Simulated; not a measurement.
Density of states of Hf3N4 (R-3m, a = 3.414 Å, b = 3.414 Å, c = 25.352 Å, α = 90.00°, β = 90.00°, γ = 120.00°), in states per eV and primitive cell, averaged over bins of 0.4 eV. The calculation used DFT PBE, scalar-relativistic, plane waves, PAW.

Plane waves to 420 eV, a k mesh through Γ of 12×12×12 on the computed 7-atom cell and Gaussian smearing (0.02 eV); no spin polarisation.

The cell is relaxed at this level. The states (both spins) are summed by tetrahedra on a 18×18×18 mesh at the self-consistent density. Energies are bin centres; the table starts no lower than −8 eV and ends at 6 eV, or lower where the solved bands end.

The gap is 1.09 eV at this level, with the zero inside it.

```tsv
E − E_F (eV)	total	Hf 5d	N 2p	Hf 6s	N 2s
-7.15	0.36	0.12	0.19	0.04	0.00
-6.75	1.06	0.34	0.57	0.10	0.02
-6.35	2.55	0.78	1.46	0.21	0.04
-5.95	2.48	0.76	1.44	0.17	0.05
-5.55	5.65	1.72	3.42	0.29	0.07
-5.15	5.50	1.67	3.44	0.19	0.06
-4.75	6.92	2.19	4.38	0.11	0.07
-4.35	5.91	1.89	3.75	0.09	0.07
-3.95	5.17	1.58	3.36	0.06	0.06
-3.55	3.49	0.81	2.45	0.07	0.07
-3.15	5.49	1.01	4.15	0.10	0.08
-2.75	3.13	0.62	2.37	0.03	0.03
-2.35	4.26	0.69	3.39	0.04	0.03
-1.95	4.64	0.59	3.83	0.04	0.04
-1.55	2.76	0.28	2.36	0.02	0.02
-1.15	0.51	0.04	0.44	0.00	0.01
-0.75	0.11	0.00	0.10	0.00	0.00
-0.35	0.00	0.00	0.00	0.00	0.00
0.05	0.00	0.00	0.00	0.00	0.00
0.45	0.04	0.03	0.01	0.00	0.00
0.85	1.22	0.81	0.27	0.06	0.05
1.25	3.37	2.45	0.64	0.12	0.09
1.65	1.78	1.33	0.33	0.05	0.03
2.05	2.57	1.96	0.49	0.04	0.03
2.45	4.44	3.44	0.61	0.16	0.12
2.85	6.05	4.62	0.93	0.21	0.14
3.25	5.52	4.42	0.74	0.16	0.09
3.65	4.61	3.80	0.46	0.14	0.10
4.05	5.68	4.29	0.62	0.28	0.26
4.45	5.56	3.99	0.59	0.30	0.41
4.85	4.38	2.70	0.57	0.32	0.47
5.25	2.87	1.69	0.43	0.13	0.37
5.65	3.74	2.15	0.67	0.24	0.35
```

The columns after the total are the main Löwdin projections on the occupied valence shells of the potentials; 3 others are left out. The rest of the total lies in those, in shells that are empty in the free atom, which aren't projected, and between the atoms.

Spin-orbit coupling is left out, which matters for the bands of heavy elements.

Whether Hf3N4 exists in this form wasn't checked.

Cost: 1 run of about 3.9 core-minutes, on Intel Xeon Platinum 8375C (Ice Lake) (shared hosts).